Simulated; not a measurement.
Runs of the program on YbAl3. Symmetry: Pm-3m, No. 221, cubic system. Conventional cell: a = 4.292 Å, b = 4.292 Å, c = 4.292 Å, α = 90.00°, β = 90.00°, γ = 90.00°. Yb (site symmetry m-3m) has 12 Al at 3.03 Å as nearest neighbours. Around Al (site symmetry 4/mmm) lie 4 Yb at 3.03 Å and 8 Al at 3.03 Å. The cell comes from a database or a generator and needn't be the stable form of this composition.

```csv
level,gap on the mesh (eV),pressure (GPa),moment (μB),relaxed volume (Å³/atom)
PBEsol+D3(BJ),none,0.0,0.00,(a)
PBEsol,none,0.0,0.00,18.29
PBEsol+D3(BJ)-ATM,none,0.0,0.00,17.60
PBEsol+D4,none,0.0,0.00,17.89
```

Alike in all rows: task relaxation of cell and atoms; potentials or basis built-in PAW; spin collinear, ferromagnetic start; cell relaxed; k mesh 6 × 6 × 6; cutoff (eV) 420; smearing fermi-dirac 0.05 eV.

**Question.** Estimate the missing entries.

**Answer.** (a) 17.49.

Caveats: the plane-wave basis is chosen anew once the cell has moved, so the energies of steps on either side of that aren't comparable; spin-orbit coupling is left out, which moves the levels of the heavy elements; without U or exact exchange the f levels are misplaced, which can close gaps and shift moments and volumes; the PAW data sets come from PBE, with cores solved anew for the run's functional, which leaves a small shift of forces and pressure; the starting moments weren't kept; pairwise dispersion overbinds metals, which lowers pressure and volume (some runs).

A k mesh can miss the band edges, and the runs leave out spin-orbit coupling on Yb.

A gap of «none» marks a metal or a gap under the smearing width.

Time and hardware: 4 timed runs behind this (inputs of 4 atoms) took 19 to 24 s of wall time each, on 2 threads of Arm Neoverse V1. Of these: PBEsol cell relaxation, 19 s; PBEsol+D4 cell relaxation, 22 s; PBEsol+D3(BJ) cell relaxation, 24 s. Launch command: `dft run input.yaml --threads 2 --pin off --max-ram 5632MiB --backend cpu --events-out ev --progress --plain --runs-dir out`. This isn't a like-for-like benchmark. The hosts were shared, so the times are rough. The program was a development build.
